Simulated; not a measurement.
# Ni2H (P3m1): relaxation of cell and atoms with r2SCAN

Aim: the relaxation of cell and atoms of Ni2H with r2SCAN.

Everything below comes from runs of the program. Logs are shortened: lines on timing, memory, paths and dates and some standing lists are left out, and cuts for length are marked.

### Step 1. Starting point

Symmetry: P3m1, No. 156, trigonal system. Conventional cell: a = 2.516 Å, b = 2.516 Å, c = 4.184 Å, α = 90.00°, β = 90.00°, γ = 120.00°. Ni (site symmetry 3m) has 3 H at 1.80 Å as nearest neighbours. Ni (site symmetry 3m) is surrounded by 3 H at 1.82 Å. H (site symmetry 3m) is surrounded by 6 Ni at 1.80 to 1.82 Å.

The cell comes from a database or a generator and needn't be the stable form of this composition.

### Step 2. Relaxation of cell and atoms, r2SCAN, collinear spin, ferromagnetic start

Input file input.yaml:

```yaml
crystal:
  lattice:
    - [2.5155609396, 0.0, 0.0]
    - [-1.2577804698, 2.1785396785, 0.0]
    - [0.0, 0.0, 4.183707502]
  atoms:
    - { symbol: Ni, position: [0.0, 0.0, 0.77056809], spin: 1.0 }
    - { symbol: Ni, position: [0.6666666667, 0.3333333333, 0.28869546], spin: 1.0 }
    - { symbol: H, position: [0.3333333333, 0.6666666667, 0.02473545] }
hamiltonian:
  xc: r2scan
  pseudopotentials: { kind: paw }
magnetization:
  spin_polarized: true
kpoints:
  mp_grid: { grid: [12, 12, 7] }
scf:
  occupations: { method: fermi_dirac, width: 0.05 }
output:
  forces: true
  stress: true
  eigenvalues: true
relax:
  f_tol: 0.01
  max_steps: 40
  cell: { stress_tol: 0.05 }
```

Potentials or basis: built-in PAW.

Started as:

```bash
> dft run input.yaml --threads 2 --pin off --max-ram 5632MiB --backend cpu --events-out ev --progress --plain --runs-dir out
```

What it wrote:

```text
Warning: RAYON_NUM_THREADS=2 ignored (pool sized by the plan → 2); use --threads N
Engine: dft, aarch64-unknown-linux-gnu
Pseudopotentials: kind: paw
Pseudopotential: Ni, paw, valence charge 18, recommended cutoff 500 eV (meta_gga), Ni.paw
Pseudopotential: H, paw, valence charge 1, recommended cutoff 500 eV (meta_gga), H.paw
Functional definition: r2SCAN
  parameter k0 = 0.174
  parameter k1 = 0.065
  parameter a1 = 4.9479
  exchange = r2scan_x(k0 = k0, k1 = k1, a1 = a1)
  correlation = r2scan_c
Crystal: 3 atoms, lattice volume = 22.928 Å³
Basis set: ecut = 500 eV, 573 PW (Γ), exchange–correlation on 80×80×128 points (64 copies of the dense FFT grid, shifted against one another)
Bands: 24, of which v1, the nominal top of the filled ones, is band 19 counted from 1 (18 counted from 0)
Symmetry: 6 space group operations
Space group: P3m1 (ITA 156), of the structure as read, at distance tolerance 2.8e-5 Å
Magnetic group: BNS 156.49 (UNI 1279), of the structure as read, at distance tolerance 2.8e-5 Å
k-points: 112 of 1008 (time reversal used)
Non-local potential: Ni, projectors of the file, l = 0: 3, l = 1: 2, l = 2: 3, l = 3: 1
Non-local potential: H, projectors of the file, l = 0: 2, l = 1: 1
PAW form: soft (Blöchl's): semilocal exchange-correlation on the pseudo side does not see the compensation charge
PAW frozen core: Ni, regenerated for the run's functional (the file was generated under x = pbe(κ = 0.804, μ = 0.2195149727645171), c = pbe(β = 0.06672455060314922))
PAW one-centre angular grid: Ni, 590 points (default); XC on 160 Gauss nodes
PAW one-centre angular grid: H, 302 points (default); XC on 160 Gauss nodes
Initial density: superposition of atomic densities (chi_scale 0.1, normalization cell)
Starting moments: Σ|m| = 2 μB on 2 of 3 sites
Initial wavefunctions: pseudopotential atomic-orbital guess
Functional: x = r2scan, c = r2scan; τ floored in thin density (d = 2e-4 eV/Å³)
iter 1 solved again at ethr=1.86e-3 eV; its pass at ethr=3.10e-3 eV (dr2=6.87e-1 eV) is discarded
SCF iter   1: F=—  HF=-11704.017881 eV  |F-HF|=—  |Δ(HF+E_count)|=         —  Δρ=3.55e-2 (↑2.24e-2 ↓3.55e-2)  dr2=5.21e-1  dr2_τ=1.28e-2  dr2_m=2.82e-2  M=1.698 μB ∫|m|=1.873 μB  β_m=1.00  ethr=1.86e-3  ⟨swp⟩=3.7  Hψ=32181  notcnv=0
Mixer restart at iter 1: flushing history
preconditioner: auto → none  [metal: Δε(μ)=0.004 eV  Ē_g=10.640 eV  σ=0.050 eV  W_gap=0.02  n_scr=8 (ndim 8)  ℏωp=35.5 eV  f_vac=0.000  D(μ)=4.38/eV (n_scr^D=84)  sad-step TF]
SCF iter   2: F=—  HF=-11704.025424 eV  |F-HF|=—  |Δ(HF+E_count)|=   7.54e-3  Δρ=1.66e-2 (↑1.36e-2 ↓1.66e-2)  dr2=8.31e-2  dr2_τ=6.49e-4  dr2_m=3.25e-3  M=1.595 μB ∫|m|=1.849 μB  β_m=1.00  ethr=1.41e-3  ⟨swp⟩=4.8  Hψ=11275  notcnv=0  defer=14  κ⁻¹=1.0e0(r=1)
SCF iter   3: F=—  HF=-11704.864737 eV  |F-HF|=—  |Δ(HF+E_count)|=         —  Δρ=3.62e-2 (↑1.10e-2 ↓3.62e-2)  dr2=1.06e-1  dr2_τ=8.69e-4  dr2_m=9.15e-2  M=1.335 μB ∫|m|=1.593 μB  β_m=1.00  ethr=2.25e-4  ⟨swp⟩=3.0  Hψ=9724  notcnv=0  defer=97
Mixer restart at iter 3: flushing history
SCF iter   4: F=—  HF=-11705.457795 eV  |F-HF|=—  |Δ(HF+E_count)|=   5.93e-1  Δρ=1.64e-2 (↑5.68e-3 ↓1.64e-2)  dr2=4.10e-2  dr2_τ=5.55e-4  dr2_m=9.71e-3  M=1.259 μB ∫|m|=1.513 μB  β_m=1.00  ethr=2.25e-4  ⟨swp⟩=3.4  Hψ=11619  notcnv=0  defer=97  κ⁻¹=1.0e0(r=1)
SCF iter   5: F=—  HF=-11706.035689 eV  |F-HF|=—  |Δ(HF+E_count)|=   5.78e-1  Δρ=1.56e-2 (↑3.43e-3 ↓1.56e-2)  dr2=3.88e-2  dr2_τ=1.36e-4  dr2_m=1.16e-2  M=1.112 μB ∫|m|=1.358 μB  β_m=1.00  ethr=1.11e-4  ⟨swp⟩=3.1  Hψ=10315  notcnv=0  defer=108  κ⁻¹=9.9e-2(r=2)
[... 74 lines left out ...]
SCF iter  14: F=—  HF=-11706.429953 eV  |F-HF|=—  |Δ(HF+E_count)|=  3.64e-11  Δρ=2.42e-7 (↑1.68e-7 ↓2.42e-7)  dr2=1.51e-12  dr2_τ=3.42e-14  dr2_m=8.56e-12  M=0.662 μB ∫|m|=0.799 μB  β_m=1.00  ethr=1.00e-12  ⟨swp⟩=1.0  Hψ=5376  notcnv=0  κ⁻¹=2.6e-5(r=8)
SCF iter  15: F=—  HF=-11706.429953 eV  |F-HF|=—  |Δ(HF+E_count)|=    0.00e0  Δρ=2.17e-7 (↑1.45e-7 ↓2.17e-7)  dr2=1.42e-12  dr2_τ=2.67e-14  dr2_m=6.67e-12  M=0.662 μB ∫|m|=0.799 μB  β_m=1.00  ethr=1.00e-12  ⟨swp⟩=1.0  Hψ=5376  notcnv=0  κ⁻¹=4.9e-5(r=8)
SCF iter  16: F=—  HF=-11706.429953 eV  |F-HF|=—  |Δ(HF+E_count)|=  1.46e-11  Δρ=1.34e-7 (↑8.08e-8 ↓1.34e-7)  dr2=6.54e-13  dr2_τ=1.82e-14  dr2_m=2.30e-12  M=0.662 μB ∫|m|=0.799 μB  β_m=1.00  ethr=1.00e-12  ⟨swp⟩=1.0  Hψ=5376  notcnv=0  κ⁻¹=3.3e-5(r=8)
SCF iter  17: F=—  HF=-11706.429953 eV  |F-HF|=—  |Δ(HF+E_count)|=  7.28e-12  Δρ=1.12e-7 (↑8.75e-8 ↓1.12e-7)  dr2=2.10e-13  dr2_τ=1.29e-14  dr2_m=2.00e-12  M=0.662 μB ∫|m|=0.799 μB  β_m=1.00  ethr=1.00e-12  ⟨swp⟩=1.0  Hψ=5376  notcnv=0  κ⁻¹=4.6e-5(r=8)
SCF iter  18: F=-11706.429953 eV  HF=-11706.429953 eV  |F-HF|=1.64e-11  |Δ(HF+E_count)|=  7.28e-12  Δρ=2.57e-7 (↑7.80e-8 ↓2.57e-7)  dr2=2.45e-11  dr2_τ=3.87e-14  dr2_m=1.72e-12  M=0.662 μB ∫|m|=0.799 μB  ethr=1.00e-12  ⟨swp⟩=4.5  Hψ=25095  notcnv=0
SCF 4 converged in 18 iterations: F = -11706.429953 eV  dr2 = 2.45e-11
relax step   4: F+E_penalty+E_count = -11706.42995259 eV  Δ(F+E_penalty+E_count) = -5.497e-5 eV  max|allowed force component| = 4.071e-3 eV/Å  Δτ_max = 0.0000 Å  P = -0.004 GPa  Ω = 22.968 Å³  stress off target by 1.03e-2 GPa  SCF on the basis re-selected at this cell (its energy is not comparable with the rows above)  (18 SCF iters)
basis re-selected at this cell: Δ(F+E_penalty+E_count) = -5.497e-5 eV, ΔP = +0.001 GPa vs the last step (what re-selecting the basis moved, of the pressure what is left beyond the Pulay correction that the steps carried, after the strain that the cell walked since its last selection, with what the two solves' SCF thresholds leave and, on support functions, any second-order correction that the steps lacked; it is no measure of the basis error at this ecutwfc). This SCF's stress stands 1.03e-2 GPa from its target on what of the cell is left free (relax.cell.stress_tol is 5.00e-2 GPa) and its largest allowed force component is 4.07e-3 eV/Å (relax.f_tol is 1.00e-2 eV/Å): within both
an SCF from antiferromagnetic starting moments (-1.00, 1.00, 0.00 Bohr magnetons, atom by atom) was not made, so that it is not known whether that order lies lower: the deck asks for what bars it, or types moments that do (magnetization.spin_polarized, in the input reference, names some of the keys), or the run goes by scf.lower_state_search: light, the default, which as a rule tries one only behind a close that has lost an order of both signs, or on which an open d or half-filled 4f shell of a PAW file has lost a moment that was set nearer to Hund's than to what is left; or, under a Hubbard U, one that names an f shell that the input leaves bare beside given moments, or a larger moment for a shell of low spin that is given one. standard, with a start from the atoms, tries one behind each close (in a relaxation, ahead of its steps or at their end). To set out from that order, type those moments (crystal.atoms[].spin; where shells were raised to Hund's moment, beside crystal.symmetry.detect: false) under scf.lower_state_search: light. The bands of the close that named these starting moments, or of the one ahead of a search that led to it (under cold or Methfessel-Paxton smearing those of the Gaussian ahead of it) read a cost of +14.93 meV for the turn to them, carried on from a small turn (+14.93 by the pairs of d shells alone)
SCF converged after 18 iterations
Stability not checked: this state was not tested for a lower state beside it, because the mixer in use, unlike msr1, does not test its closes by its own steps (another_mixer; see scf.mixing.algorithm and scf.lower_state_search)
Magnetization: 0.6621 μB (18.8311 up, 18.1689 down)
Absolute magnetization: 0.7999 μB (∫|ρ↑−ρ↓|, with the PAW one-centre terms)
Spin contamination: 0.0086 ħ² per cell (⟨S²⟩ above its minimum at these occupations)
Per-site moments (μB) at R_I (Å): [(0.31145885635949644, 0.7436746815327594), (0.39632361458397214, 0.753246032857392), (-0.008642118262747423, 0.7436746815327594)]
Free energy (F): -11706.429953 eV
Harris-Foulkes:  -11706.429953 eV  (|F-HF|=1.64e-11)
Internal energy: -11706.402616 eV  (E = F + TS)
E sigma→0 (E₀):  -11706.416284 eV
Entropy (-TS):   -0.027336 eV (-9.112 meV/atom)
Fermi energy:    17.794845 eV
--- Per-component energies (eV) ---
  E_band       = -614.869955
  E_kinetic    = 581.557083
  E_local      = -6987.513595  (includes V_loc(G=0)·N_el)
  E_nonlocal   = 1288.890914
  E_hartree    = 2932.057840
  E_xc         = -167.125719
  E_vxc        = -247.345310  (∫ρ·V_xc dr)
  E_paw        = -3294.657185  (= ΣΔE_a)
  E_vpaw       = -1132.504100  (= ΣTr[D̂ρ^β])
  E_aug_tail   = -0.000152  (compensation charges beyond the density's cutoff)
  E_vtau       = 17.929472  (kinetic-family band-sum trace: ∫τ·v_τ [+ j·A + Jᵃ·Aᵃ] dr)
  E_ewald      = -6059.011667
  E_core_change = -0.600137  (= ΣΔE_core)
  E_smearing   = -0.027336  (= −TS)
  E_closure    = -0.000000  (closes the sum)
  Σ components = -11706.429953   (vs F -11706.429953, Δ=0.00e0)
--- Forces (eV/Å), atoms counted from 1 ---
  atom   1  Ni    -0.00000000    -0.00000000    -0.00182373
  atom   2  Ni     0.00000000     0.00000000    -0.00224729
  atom   3  H      0.00000000     0.00000000     0.00407131
  max |Σ_I F_I| component: 2.87e-7 eV/Å
--- Stress (GPa, compression-positive) ---
       -0.010316       0.000000      -0.000000
        0.000000      -0.010316      -0.000000
       -0.000000      -0.000000       0.007958
  P = ⅓ Tr σ = -0.0042 GPa (-0.042 kbar)
--- Band table (eV; the first three rows and the last of 224) ---
  k-point 0 ↑: bands = ["-89.3044", "-89.1981", "-48.2412", "-48.1684", "-48.1684", "-48.0606", "-48.0606", "-48.0332", "5.7257", "12.6540", "14.4485", "15.4011", "15.4067", "15.4067", "15.7044", "15.7044", "16.2297", "16.2297", "17.0798", "17.0798", "22.3659", "33.5583", "41.3822", "41.4867"]
  k-point 1 ↑: bands = ["-89.3041", "-89.1984", "-48.2335", "-48.1681", "-48.1681", "-48.0608", "-48.0608", "-48.0410", "5.8597", "12.2457", "14.4169", "15.3700", "15.3795", "15.3795", "15.6649", "15.6649", "16.3117", "16.3117", "17.0695", "17.0695", "23.1747", "33.3642", "39.6364", "41.4532"]
  k-point 2 ↑: bands = ["-89.3035", "-89.1991", "-48.2135", "-48.1675", "-48.1675", "-48.0614", "-48.0614", "-48.0614", "6.2100", "11.3294", "14.4292", "15.2936", "15.3435", "15.3435", "15.5667", "15.5667", "16.5037", "16.5037", "17.0222", "17.0222", "25.1897", "32.5674", "37.0909", "41.2168"]
  k-point 111 ↓: bands = ["-88.6587", "-88.6206", "-47.6718", "-47.6529", "-47.6484", "-47.6074", "-47.5407", "-47.5280", "10.6158", "14.4914", "14.5122", "14.5669", "15.3121", "15.3381", "16.2408", "16.7007", "17.6725", "17.7525", "20.7173", "22.6429", "22.6675", "24.4442", "26.3190", "26.3529"]
--- Relaxed structure (3 steps of the walk, 3 accepted, 1 SCFs on fresh bases) ---
  F+E_penalty+E_count = -11706.42995259 eV   max|allowed force component| = 4.071e-3 eV/Å   (the final SCF, on the basis selected at the relaxed cell)
  cell:  # Å, volume = 22.9684 Å³
    - [2.516403679012607, 3.1187622497543215e-20, 4.0114485971995144e-19]
    - [-1.2582018395063035, 2.1792695122015395, -2.0057242985997656e-19]
    - [6.6715647097426855e-19, -1.512678556660643e-33, 4.188315127222629]
  atoms:
    - { symbol: Ni, position: [-9.611811409592367e-20, 3.97820835459217e-34, 0.7700475327013699] }
    - { symbol: Ni, position: [0.6666666666666666, 0.3333333333333333, 0.28903475805231865] }
    - { symbol: H, position: [0.3333333333333333, 0.6666666666666666, 0.024916709246311664] }
```

It took 2.1 min on 2 threads of Arm Neoverse V1, shared host; peak memory 0.5 GiB.

What came out:

* Free energy: -11706.4300 eV
* Relaxed volume: 7.66 Å³/atom
* Relaxed cell: a = 2.516 Å, b = 2.516 Å, c = 4.188 Å, α = 90.00°, β = 90.00°, γ = 120.00°
* Space group after relaxing (to 0.05 Å): P-3m1 (No. 164)
* Energy gained by relaxing: 0.0 meV/atom
* Ionic steps: 4
* Pressure after relaxing: 0.0 GPa
* Largest force after relaxing: 0.004 eV/Å
* Band gap on the k mesh: none (metal or under the smearing width)
* Net moment: 0.66 μB per cell
* Absolute moment: 0.80 μB per cell
* Site moments: Ni +0.31, +0.40; H -0.01 μB

Forces on the atoms (eV/Å):
```
Ni   0.000  0.000 -0.002
Ni   0.000  0.000 -0.002
H    0.000  0.000  0.004
```

Step by step:
```tsv
step	energy change (eV)	largest force (eV/Å)	volume (Å³)
1	0.0000	0.0356	22.93
2	-0.0001	0.0224	22.95
3	-0.0001	0.0040	22.97
4	-0.0001	0.0041	22.97
```

Final structure:
```
Ni H
1.0
     2.51640    0.00000    0.00000
    -1.25820    2.17927    0.00000
     0.00000    0.00000    4.18832
Ni H
2 1
Direct
  0.00000 0.00000 0.77005
  0.66667 0.33333 0.28903
  0.33333 0.66667 0.02492
```

Caveat: the magnetic or orbital state may not be the lowest; the plane-wave basis is chosen anew once the cell has moved, so the energies of steps on either side of that aren't comparable; the PAW data sets come from PBE, with cores solved anew for the run's functional, which leaves a small shift of forces and pressure.
